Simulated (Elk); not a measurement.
## Bands of Si₂Ni

```
CELL_PARAMETERS angstrom
0.00000 2.69750 2.69750
2.69750 0.00000 2.69750
2.69750 2.69750 0.00000
ATOMIC_POSITIONS crystal
Si 0.25000 0.25000 0.25000
Si 0.75000 0.75000 0.75000
Ni 0.00000 0.00000 0.00000
```

Atoms are numbered in the order listed.

The cell comes from COD entry 9009024, which wasn't checked; take it as a given geometry. It is an old determination, and later ones may differ.

All numbers below come from DFT, PBE, all-electron APW+lo, Dirac cores, scalar-relativistic bands in Elk 11.2.3 with local patches.

Settings: a Γ-centred 11×11×11 k mesh, Fermi–Dirac smearing of 0.0272 eV, R·Kmax = 8 on the mean sphere radius, lmax = 10, spin-polarised from start moments Ni3 up (the moments died away, and the run ended non-magnetic); Elk's stock basis has no local orbital for empty d or f shells, so empty levels can lie too high; no run of a second program bears this one out, and levels, gaps and moments can depend on Elk's basis and start.

Points in fractions of the reciprocal vectors of this cell: Γ (0, 0, 0), X (0.5, 0, 0.5), U (0.625, 0.25, 0.625), K (0.375, 0.375, 0.75), L (0.5, 0.5, 0.5), W (0.5, 0.25, 0.75). The path joins them by straight lines in the order Γ–X–U–K–Γ–L–W–X; legs that retrace an earlier one aren't tabulated. Energies are in eV from the Fermi level.

Problem. Is there a gap?

Solution. none: bands cross the Fermi level, a metal.

Problem. List the levels between -8 and 6 eV at the symmetry points.

Solution. 
Γ: -5.28 (×3), -3.56 (×2), -0.30, 1.70 (×3), 2.29 (×3), 4.72 (×3)
X: -7.39, -4.61 (×2), -3.64 (×2), -3.50, -3.15, -0.41, 1.42
U: -7.54, -5.05, -4.49, -3.84, -3.46, -2.96, -2.68, 0.20, 3.71, 4.77
K: -7.54, -5.05, -4.49, -3.84, -3.46, -2.96, -2.68, 0.20, 3.71, 4.77
L: -4.85 (×2), -3.77, -3.37 (×2), -1.51 (×2), 1.77, 1.81 (×2), 2.62
W: -7.17, -6.83, -3.78 (×2), -3.64, -3.22, -2.47, 2.23 (×2), 4.76, 5.37

Timing: the Elk run behind this (3 atoms in its input) needed 6.5 min of wall time on one thread of Arm Neoverse V1. Launch command: `OMP_NUM_THREADS=1 elk`. The host was shared, so the time is rough.
